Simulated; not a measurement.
**InPd under changes of volume**

One of the cells (17.513 Å³/atom); the others are scaled copies at fixed shape and fractional positions:

```
In Pd
1.0
     3.27188    0.00000    0.00000
     0.00000    3.27188    0.00000
     0.00000    0.00000    3.27188
In Pd
1 1
Direct
  0.00000 0.00000 0.00000
  0.50000 0.50000 0.50000
```

The cell comes from a database or a generator and needn't be the stable form of this composition.

* Program: an electronic-structure code
* Functional: r2SCAN
* Potentials or basis: all-electron LAPW, scalar-relativistic
* Cutoff: 250 eV (chosen from the basis error)
* Basis error allowed: 0.001 eV/atom
* k mesh: 8 × 8 × 8
* Occupations: fermi-dirac, width 0.05 eV
* Spin: no spin polarisation

```tsv
volume (Å³/atom)	energy over the lowest point (meV/atom)	pressure (GPa)
16.462	?	?
16.813	10.08	5.4
17.163	1.81	2.3
17.513	0.00	-0.5
17.863	3.89	-3.0
18.214	12.79	-5.1
18.564	26.09	-7.0
```

**Question.** What does the run at 16.462 Å³/atom give?

**Answer.** Energy over the lowest point 25.70 meV/atom; pressure 9.0 GPa.

Worked out: A Birch-Murnaghan fit of order 3 (a polynomial in V^(-2/3)) to the other rows has its minimum at 17.44 Å³/atom with B0 = V·E''(V) = 133 GPa and B' = 5.4. It gives 25.75 meV/atom at 16.462 Å³/atom, against the run's 25.70, and -dE/dV = 9.0 GPa, against 9.0.

Energies are extrapolated to zero smearing.

The runs don't all hold the same shells in valence.

Cost: 7 timed runs behind this (r2SCAN single point; inputs of 2 atoms) took 24 to 26 s of wall time each (median 26 s), on one thread of Arm Neoverse N1. Launch command: `dft run input.yaml --threads 1 --pin off --max-ram 3072MiB --backend cpu --events-out ev --progress --plain --runs-dir out`. The hosts were shared, and the program was a development build.
